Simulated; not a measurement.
# Sensitivity of the gradients in Cs3As with a Cs vacancy to the input

Cell: a cell of Cs3As (space group P6_3cm) built from a structure deposited in the COD, with all atoms left at the host's positions.

Space group P31m (No. 157); a = 10.7830, c = 11.1470 Å, γ = 120.00°.

```
site  Wyckoff  site symmetry       x       y       z
 Cs1       3c            ..m  0.6331  0.0000  0.5104
 Cs2       3c            ..m  0.6331  0.6331  0.0104
 Cs7       3c            ..m  0.7043  0.0000  0.1789
 Cs8       3c            ..m  0.7043  0.7043  0.6789
Cs13       1a            3.m  0.0000  0.0000  0.9216
Cs14       2b            3..  0.6667  0.3333  0.2958
Cs15       2b            3..  0.3333  0.6667  0.7958
As18       3c            ..m  0.0000  0.3284  0.3443
As19       3c            ..m  0.6716  0.0000  0.8443
```

One atom of each set is listed.

Reference run. Level of theory: DFT, PBE, plane waves and PAW, scalar-relativistic, 420 eV cutoff, Γ-centred 2×2×2 k-points, Fermi–Dirac smearing 0.01 eV, cell charge -1.

Task: The input is changed as follows: `scf.initial_density.chi_scale`: not typed → 0.3. What happens to V_zz (10²¹ V/m²) and η?

Result: 

```csv
site,V_zz reference,η reference,V_zz changed,η changed
Cs1,-6.69,0.87,-6.69,0.87
Cs2,-7.20,0.34,-7.20,0.34
Cs7,-8.77,0.81,-8.77,0.81
Cs8,-6.79,0.95,-6.79,0.95
Cs13,12.70,0.00,12.70,0.00
Cs14,14.69,0.00,14.69,0.00
Cs15,13.77,0.00,13.77,0.00
As18,-0.55,0.09,-0.55,0.09
As19,-1.16,0.11,-1.16,0.11
```

All printed values agree. Mixing, solver and start steer the path to self-consistency, not the state that is reached here. SCF iterations: 11 and 13.

On the reference run: The run isn't spin-polarised, and a state with spin may lie lower. The defect repeats with the cell of 23 atoms, so it feels its images: sites between two images don't show the values beside a lone defect, and zeros or small values of η there can come from the images' arrangement. As and Cs carry a gradient in the pure host already, so the values there aren't the defect's effect alone. A uniform background compensates the cell's charge. The defect cell has no gap above 0.1 eV on its mesh, so the values can hang on the smearing and the k-mesh. Without spin–orbit coupling (the program notes it for Cs) the gradients can shift by some per cent, and by up to a factor of two, as the program warns. The neighbours have not yet relaxed around the defect (largest force 0.31 eV/Å), so a real crystal will differ.

Run times: of two timed runs behind this (inputs of 23 atoms), the shorter took 79 s of wall time and the longer 1.8 min, on one thread of AMD EPYC 7R43 (Zen 3). Launch command: `dft run input.yaml --threads 1 --pin off --max-ram 3072MiB --backend cpu --events-out ev --progress --plain --runs-dir out`. The machines were shared, and the program was a development build.
